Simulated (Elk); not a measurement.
## YbPb: Kohn–Sham core eigenvalues

```
Yb Pb
1.0
     3.56486    0.00000    0.00000
     0.00000    3.56486    0.00000
     0.00000    0.00000    4.58198
Yb Pb
1 1
Direct
  0.50000 0.50000 0.50000
  0.00000 0.00000 0.00000
```

Atom numbers follow the list: Yb1, Pb2.

The cell is the one relaxed in the Materials Project (mp-2673), not relaxed further here; entries there can be hypothetical.

Semilocal functionals without a Hubbard term describe localised f shells poorly; where the shell is localised, the real material differs.

Theory: Elk 11.2.3 with local patches, DFT, PBE, all-electron APW+lo, Dirac cores, scalar-relativistic bands.

Sampling and basis: a Γ-centred 8×8×6 k mesh, Fermi–Dirac smearing of 0.0544 eV, R·Kmax = 8 on the mean sphere radius, lmax = 10, no spin polarisation; no run of a second program bears this one out, and levels, gaps and moments can depend on Elk's basis and start.

Levels are Kohn–Sham eigenvalues in eV below the Fermi level. Cores are solved by the Dirac equation on point nuclei, without Breit or QED terms; the bands are scalar-relativistic. These are initial-state values: measured binding energies are usually larger (except deep s levels of the heaviest atoms), while splittings and shifts carry over better.

Yb1 (sphere radius 2.80 bohr, 68.29 e inside): 1s 61167.0, 2s 10355.0, 2p1/2 9875.6, 2p3/2 8828.4, 3s 2332.3, 3p1/2 2121.0, 3p3/2 1898.76, 3d3/2 1539.66, 3d5/2 1491.10, 4s 457.03, 4p1/2 371.55, 4p3/2 321.21, 4d3/2 180.76, 4d5/2 171.59

List the core levels of Pb2.

1s 87977.3, 2s 15718.0, 2p1/2 15092.0, 2p3/2 12902.0, 3s 3769.2, 3p1/2 3487.2, 3p3/2 2998.6, 3d3/2 2536.1, 3d5/2 2432.1, 4s 849.79, 4p1/2 727.82, 4p3/2 608.21, 4d3/2 409.83, 4d5/2 387.51, 4f5/2 130.73, 4f7/2 125.70, 5s 139.19, 5p1/2 97.61, 5p3/2 75.26.

What are the spin–orbit splittings of the core shells of Yb1?

2p 1047.2 eV, 3p 222.2 eV, 3d 48.6 eV, 4p 50.3 eV, 4d 9.2 eV.

Shifts from these values (positive: deeper below the Fermi level) under changes of the run:

```csv
change,Yb1 1s (eV),Yb1 4d5/2 (eV),Pb2 1s (eV),Pb2 5p3/2 (eV)
functional revPBE,+1.64,+0.02,?,+0.04
functional LDA,-53.95,?,-69.18,-0.15
```

Give the missing entry: row "functional LDA", column "Yb1 4d5/2 (eV)".

-0.39.

Fill in "Pb2 1s (eV)" for the row "functional revPBE".

+2.06.

Timing: 3 timed runs behind this (inputs of 2 atoms) took 53 s to 1.7 min of wall time each, on one thread of Arm Neoverse V2 (where recorded). Launch command of the longest: `OMP_NUM_THREADS=1 elk`. Some hosts were shared with other jobs, which can slow a run.
